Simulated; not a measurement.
Crystal: NbTe2.

```
Te Nb
1.0
     3.72046    0.00000    0.00000
    -1.86023    3.22202    0.00000
     0.00000    0.00000    7.14827
Te Nb
2 1
Direct
  0.33333 0.66667 0.25437
  0.66667 0.33333 0.74563
  0.00000 0.00000 0.00000
```

Measurements of this composition are mostly on another form, of space group No. 12.

Program: an electronic-structure code. Alike in all runs: potentials or basis built-in PAW; no spin polarisation; cell as given; k mesh 8 × 8 × 4; cutoff (eV) 420.

Task: Order these runs on this cell by their pressure, lowest first.
A. level PBE; smearing gaussian 0.014 eV
B. level PBEsol; smearing fermi-dirac 0.05 eV; points for each segment of the path 14
C. level LDA; smearing fermi-dirac 0.05 eV; points for each segment of the path 14

Result: C (-5.1 GPa), B (-3.5 GPa), A (-0.4 GPa).

Caveats: this functional lacks dispersion, which binds the layers, so the pressure and a relaxed spacing across them are unreliable (some runs); the PAW data sets come from PBE, with cores solved anew for the run's functional, which leaves a small shift of forces and pressure (some runs).

Wall time of the runs with 3 atoms in the input: PBE single point, 9.9 s; PBEsol band structure, 22 s; LDA band structure, 25 s. They ran on 2 threads of AMD EPYC (Zen 3). Each time covers all that its run computed. The hosts were shared, and the program was a development build.
